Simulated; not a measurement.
The system is ThSb.

```
Th Sb
1.0
     0.00000    3.15900    3.15900
     3.15900    0.00000    3.15900
     3.15900    3.15900    0.00000
Th Sb
1 1
Direct
  0.00000 0.00000 0.00000
  0.50000 0.50000 0.50000
```

```yaml
Program: an electronic-structure code
Task: relaxation of cell and atoms
Functional: BLYP
Potentials_or_basis: built-in PAW
Cutoff: "420 eV (not typed: the program's choice for these potentials)"
k_mesh: 7 × 7 × 7
Occupations: fermi-dirac, width 0.05 eV
Spin: no spin polarisation
```

At the start: volume 31.52 Å³/atom.

**Question.** How do energy, volume and symmetry change on relaxing?

**Answer.** It ends after 5 steps and the volume is 34.13 Å³/atom (+8.3 %); space group Fm-3m (No. 225, to 0.05 Å).

Step by step:
```tsv
step	energy change (eV)	largest force (eV/Å)	volume (Å³)
1	0.0000	0.0000	63.05
2	-0.0384	0.0000	72.73
3	-0.0952	0.0000	68.80
4	-0.0964	0.0000	68.25
5	-0.0972	0.0000	68.25
```

Final structure:
```
Th Sb
1.0
     0.00000    3.24364    3.24364
     3.24364    0.00000    3.24364
     3.24364    3.24364    0.00000
Th Sb
1 1
Direct
  0.00000 0.00000 0.00000
  0.50000 0.50000 0.50000
```

Caveat: the plane-wave basis is chosen anew once the cell has moved, so the energies of steps on either side of that aren't comparable; the PAW data sets come from PBE, with cores solved anew for the run's functional, which leaves a small shift of forces and pressure.

Run time: the BLYP cell relaxation behind this (2 atoms in its input) took 5.8 s of wall time on 2 threads of Arm Neoverse V1, with a peak memory of 0.37 GiB. The command was `dft run input.yaml --threads 2 --pin off --max-ram 5632MiB --backend cpu --events-out ev --progress --plain --runs-dir out`. The host was shared, and the program was a development build.
